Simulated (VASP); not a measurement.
The system is NaBi.

```
CELL_PARAMETERS angstrom
3.40520 0.00000 0.00000
0.00000 3.40520 0.00000
0.00000 0.00000 4.86714
ATOMIC_POSITIONS crystal
Na 0.50000 0.50000 0.50000
Bi 0.00000 0.00000 0.00000
```

The cell is a database's computed one.

| Item | Value |
| --- | --- |
| Program | VASP 6.6.1 |
| Task | relaxation of cell and atoms |
| Functional | PBEsol |
| Potentials or basis | VASP PAW PBE potentials, release 64 (Na_pv, Bi_d) |
| Cutoff | 600 eV |
| k mesh | 12 × 12 × 10 |
| Occupations | gaussian, width 0.1 eV |
| Spin | no spin polarisation |

At the start: pressure -0.6 GPa; volume 28.22 Å³/atom.

Question: How do energy, volume and symmetry change on relaxing?

Answer: Over 7 steps the energy falls by 2.0 meV/atom and the volume is 27.73 Å³/atom (-1.7 %); space group P4/mmm (No. 123, to 0.05 Å).

The path:
| step | energy change (eV) | largest force (eV/Å) | pressure (GPa) | volume (Å³) |
| --- | --- | --- | --- | --- |
| 1 | 0.0000 | 0.0000 | -0.63 | 56.44 |
| 2 | -0.0034 | 0.0000 | -0.09 | 55.53 |
| 3 | -0.0037 | 0.0000 | 0.10 | 55.25 |
| 4 | -0.0037 | 0.0000 | 0.11 | 55.22 |
| 5 | -0.0039 | 0.0000 | 0.06 | 55.33 |
| 6 | -0.0040 | 0.0000 | 0.02 | 55.43 |
| 7 | -0.0040 | 0.0000 | 0.01 | 55.45 |

Final structure:
```
Na Bi
1.0
     3.36461    0.00000    0.00000
     0.00000    3.36461    0.00000
     0.00000    0.00000    4.89841
Na Bi
1 1
Direct
  0.50000 0.50000 0.50000
  0.00000 0.00000 0.00000
```

Caveat: the PAW data sets were made with another functional, which shifts forces and pressure a little.

Run time: the PBEsol cell relaxation behind this (2 atoms in its input) took 3.4 min of wall time on one MPI rank of Intel Xeon 6975P-C (Granite Rapids). Launch command: `mpirun -np 1 vasp_std > vasp.out`. The host was shared, so the time is rough.
